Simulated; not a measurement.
# BAs: what the functional changes

Aim: hold the geometry of BAs and change the functional (LDA, PBEsol, r²SCAN), with LAPW and PAW, to see how pressure and electronic structure move.

Method: DFT, scalar-relativistic, functionals as named in each step.

### Step 1. The structure to begin with

Symmetry: F-43m, No. 216, cubic system. The conventional cell has a = 4.777 Å, b = 4.777 Å, c = 4.777 Å, α = 90.00°, β = 90.00°, γ = 90.00°. B (site symmetry -43m) has 4 As at 2.07 Å as nearest neighbours. As (site symmetry -43m) is surrounded by 4 B at 2.07 Å.

As a file:

```xyz
2
Lattice="0.0000 2.3885 2.3885 2.3885 0.0000 2.3885 2.3885 2.3885 0.0000" Properties=species:S:1:pos:R:3 pbc="T T T"
B     0.0000    0.0000    0.0000
As    3.5827    3.5827    3.5827
```

Atoms are numbered in the order of the input: B1, As2.

### Step 2. LDA, LAPW

Input file input.yaml:

```yaml
crystal:
  lattice:
    - [0.0, 2.3885, 2.3885]
    - [2.3885, 0.0, 2.3885]
    - [2.3885, 2.3885, 0.0]
  atoms:
    - { symbol: B, position: [0.0, 0.0, 0.0] }
    - { symbol: As, position: [0.75, 0.75, 0.75] }
kpoints:
  mp_grid: { grid: [13, 13, 13] }
  band_path:
    path:
      - [0.0, 0.0, 0.0]
      - [-0.5, -0.5, 0.0]
      - [-0.375, -0.375, 0.25]
      - [-0.375, 0.0, 0.375]
      - [0.0, 0.0, 0.0]
      - [0.0, 0.0, 0.5]
      - [-0.5, -0.25, 0.25]
      - [-0.5, -0.5, 0.0]
    npoints: 5
scf:
  occupations: { method: fermi_dirac, width: 0.05 }
hamiltonian:
  xc: lda
  pseudopotentials: { kind: all_electron, lapw: { basis_error: 0.0005 } }
output:
  forces: true
  stress: true
  eigenvalues: true
```

### Step 3. LDA, PAW

input.yaml, as its differences from that of step 2:

```diff
@@ -25,3 +25,3 @@
   xc: lda
-  pseudopotentials: { kind: all_electron, lapw: { basis_error: 0.0005 } }
+  pseudopotentials: { kind: paw }
 output:
@@ -30 +30,2 @@
   eigenvalues: true
+  efg: { contact_densities: true }
```

### Step 4. PBEsol, LAPW

input.yaml, as its differences from that of step 3:

```diff
@@ -24,4 +24,4 @@
 hamiltonian:
-  xc: lda
-  pseudopotentials: { kind: paw }
+  xc: pbesol
+  pseudopotentials: { kind: all_electron, lapw: { basis_error: 0.0005 } }
 output:
@@ -30,2 +30 @@
   eigenvalues: true
-  efg: { contact_densities: true }
```

### Step 5. PBEsol, PAW

input.yaml, as its differences from that of step 4:

```diff
@@ -25,3 +25,3 @@
   xc: pbesol
-  pseudopotentials: { kind: all_electron, lapw: { basis_error: 0.0005 } }
+  pseudopotentials: { kind: paw }
 output:
@@ -30 +30,2 @@
   eigenvalues: true
+  efg: { contact_densities: true }
```

### Step 6. r²SCAN, LAPW

input.yaml, as its differences from that of step 5:

```diff
@@ -24,4 +24,4 @@
 hamiltonian:
-  xc: pbesol
-  pseudopotentials: { kind: paw }
+  xc: r2scan
+  pseudopotentials: { kind: all_electron, lapw: { basis_error: 0.0005 } }
 output:
@@ -30,2 +30 @@
   eigenvalues: true
-  efg: { contact_densities: true }
```

### Step 7. r²SCAN, PAW

input.yaml, as its differences from that of step 6:

```diff
@@ -25,3 +25,3 @@
   xc: r2scan
-  pseudopotentials: { kind: all_electron, lapw: { basis_error: 0.0005 } }
+  pseudopotentials: { kind: paw }
 output:
@@ -30 +30,2 @@
   eigenvalues: true
+  efg: { contact_densities: true }
```

(Steps that only read results are left out.)

**Question.** What will these runs give? Wanted: pressure, LDA; pressure, PBEsol; pressure, r²SCAN; gap, LDA; gap, PBEsol; gap, r²SCAN.

**Answer**, as computed:

| quantity | value |
| --- | --- |
| pressure, LDA (LAPW) | -3.92 GPa |
| pressure, PBEsol (LAPW) | -0.83 GPa |
| pressure, r²SCAN (LAPW) | 0.66 GPa |
| gap, LDA | 1.13 eV |
| gap, PBEsol | 1.09 eV |
| gap, r²SCAN | 1.37 eV |

In words: LAPW pressures run LDA (-3.9 GPa) < PBEsol (-0.8 GPa) < r²SCAN (0.7 GPa); a lower pressure means a smaller equilibrium volume. Gaps: PBEsol 1.09, LDA 1.13, r²SCAN 1.37 eV. These are Kohn-Sham gaps; semilocal ones mostly lie below the measured gap. For PBEsol: A measured gap of BAs is 1.82 eV (indirect; 300 K; “Basic Physical Properties of Cubic Boron Arsenide”, 2019, arxiv:1911.11281); the calculated 1.09 eV misses it by -40.3 %. Semilocal functionals fall short of gaps. The calculation has no temperature and no excitons, and leaves out spin-orbit coupling. The other levels miss it by -38 % (LDA), -25 % (r²SCAN). Over the pairs set side by side here (LDA, PBEsol, r²SCAN), PAW stays within 0.04 GPa of LAPW.

**Sources of the measured values.**

“Basic Physical Properties of Cubic Boron Arsenide”, 2019, arxiv:1911.11281 reports, for a bulk crystal of BAs at 300 K: band gap 1.82 eV (indirect).

Cost: 6 timed runs behind this (inputs of 2 atoms) took 3.9 to 23 s of wall time each (median 14 s), on one thread (processor not recorded). The program was a development build.
